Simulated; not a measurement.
## SO3: which input changes reach the field gradients?

Cell: a COD entry.

```cif
data_SO3
_symmetry_space_group_name_H-M 'P2_1/c'
_symmetry_Int_Tables_number 14
_cell_length_a 6.2000
_cell_length_b 4.0600
_cell_length_c 9.3100
_cell_angle_alpha 90.000
_cell_angle_beta 109.830
_cell_angle_gamma 90.000
loop_
_atom_site_label
_atom_site_type_symbol
_atom_site_symmetry_multiplicity
_atom_site_Wyckoff_symbol
_atom_site_fract_x
_atom_site_fract_y
_atom_site_fract_z
S S 4 e 0.1710 0.0250 0.2940
O5 O 4 e 0.0010 0.2750 0.1690
O9 O 4 e 0.2700 0.2000 0.4310
O13 O 4 e 0.2810 0.8500 0.2070
```

One atom of each set is listed.

Reference run. Level of theory: DFT, PBE, plane waves and PAW, scalar-relativistic, 420 eV cutoff, Γ-centred 4×5×3 k-points, Fermi–Dirac smearing 0.02 eV.

It gives V_zz (10²¹ V/m²) O5 16.73 (η 0.60), S -10.37 (η 0.44), among others. Each of these runs changes the input as listed (caps on SCF iterations aside):

A. scf.convergence.dr2_threshold: not typed → 0.0001; scf.n_extra_bands: not typed → 1; kpoints.mp_grid.grid: [4, 5, 3] → [3, 3, 2]
B. scf.lower_state_search: not typed → standard; kpoints.mp_grid.grid: [4, 5, 3] → [2, 2, 2]

**Question.** How does each run end, and how far do the gradients move?

**Answer.** 

| run | O5 V_zz (η) | S V_zz (η) | largest change of a gradient tensor, all atoms | note |
| --- | --- | --- | --- | --- |
| A | 16.72 (0.60) | -10.37 (0.44) | 0.01 | converged; mesh coarser than the reference's |
| B | 16.71 (0.60) | -10.37 (0.43) | 0.07 | converged; mesh coarser than the reference's |

Run B moves them most, on O9 (V_zz from 10.91 to 10.94).

In run B the shift comes from kpoints.mp_grid.grid: the other keys steer the path to self-consistency or leave the density as it is.

On the reference run: The calculated pressure of 7 GPa (PBE) comes largely from the unrelaxed atoms: it is 1.9 GPa once they are relaxed in the same cell. The largest force is 1.1 eV/Å, so the atoms aren't at the calculated equilibrium and relaxing them would move these values.

Time and hardware: 4 timed runs behind this (inputs of 16 atoms) needed 9.4 s to 2.4 min of wall time each, on one thread of Arm Neoverse V1. Launch command: `dft run input.yaml --threads 1 --pin off --max-ram 3072MiB --backend cpu --events-out ev --progress --plain --runs-dir out`. The hosts were shared with other jobs. The program was a development build.
